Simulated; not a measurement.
Write the native input for the program that does the following.

| Property | Result |
| --- | --- |
| Task | single point |
| Functional | PBEsol |
| Potentials or basis | all-electron LAPW, scalar-relativistic |
| Cutoff | 277 eV (chosen from the basis error) |
| Basis error allowed | 0.001 eV/atom |
| k mesh | 9 × 9 × 9 |
| Occupations | fermi-dirac, width 0.05 eV |
| Spin | collinear spin, ferromagnetic start |
| Starting moments | [0.6, 4.0] μB |

The system is MnRh.

```
Rh Mn
1.0
     3.04400    0.00000    0.00000
     0.00000    3.04400    0.00000
     0.00000    0.00000    3.04400
Rh Mn
1 1
Direct
  0.50000 0.50000 0.50000
  0.00000 0.00000 0.00000
```

The input as run:

input.yaml

```yaml
crystal:
  lattice:
    - [3.044, 0.0, 0.0]
    - [0.0, 3.044, 0.0]
    - [0.0, 0.0, 3.044]
  atoms:
    - { symbol: Rh, position: [0.5, 0.5, 0.5], spin: 0.6 }
    - { symbol: Mn, position: [0.0, 0.0, 0.0], spin: 4.0 }
kpoints:
  mp_grid: { grid: [9, 9, 9] }
scf:
  occupations: { method: fermi_dirac, width: 0.05 }
hamiltonian:
  xc: pbesol
  pseudopotentials: { kind: all_electron, lapw: { basis_error: 0.001 } }
magnetization:
  spin_polarized: true
output:
  forces: true
  stress: true
  eigenvalues: true
  populations: true
```

Potentials or basis: all-electron LAPW, scalar-relativistic.

Launch:

```sh
$ dft run input.yaml --threads 2 --pin off --max-ram 6144MiB --backend cpu --events-out ev --progress --plain --runs-dir out
```

Results of the run:

The pressure is -10.2 GPa, the band gap on the k mesh is none (metal or under the smearing width) and the net moment is 4.08 μB per cell. The absolute moment is 4.13 μB per cell and the site moments are Rh +0.52; Mn +3.52 μB.

It took 7.4 s on 2 threads of Intel(R) Xeon(R) 6975P-C (Granite Rapids) (shared host), peak memory 0.5 GiB.
